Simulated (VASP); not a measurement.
# Density of states: which plane-wave cutoff (eV) is enough?

VASP 6.6.1, density of states. Wanted: density of states by 0.5 eV bins within 8 %; centre of the states within 12 eV below the valence top within 0.03 eV; states at the Fermi level within 8 %.

Each entry is the loosest tested value from which on all tighter ones lie within half of the tolerance of the tightest run of that material's series.

| Material | Functional | Density of states by 0.5 eV bins: plane-wave cutoff (eV) | Centre of the states within 12 eV below the valence top: plane-wave cutoff (eV) | States at the Fermi level: plane-wave cutoff (eV) |
|---|---|---|---|---|
| W (Im-3m) | AM05 | 220 | ≤ 180 | ≤ 180 |
| Re (P6_3/mmc) | PBEsol | 220 | 220 | ≤ 180 |
| Re (Fm-3m) | AM05 | 220 | 220 | 220 |
| Pt (Im-3m) | PBEsol | 230 | 230 | 230 |
| Zn (P6_3/mmc) | LDA | 280 | 360 | ≤ 220 |
| CuZn (Pm-3m) | LDA | 340 | 300 | ≤ 240 |
| NiSi₂ (Fm-3m) | PBEsol+U | 350 | ≤ 220 | ≤ 220 |
| Ni (P6_3/mmc) | PBEsol+U | 430 | 430 | ≤ 220 |

A ≤ means that even the loosest run tried was enough; a > means that the value before the tightest run was still off, so the need isn't settled.

Cost: 8 timed runs behind this took 7 to 64 min of wall time each (median 16 min), on 1 to 2 MPI ranks of various AMD EPYC and Intel Xeon processors. The hosts were shared, so the times are rough.
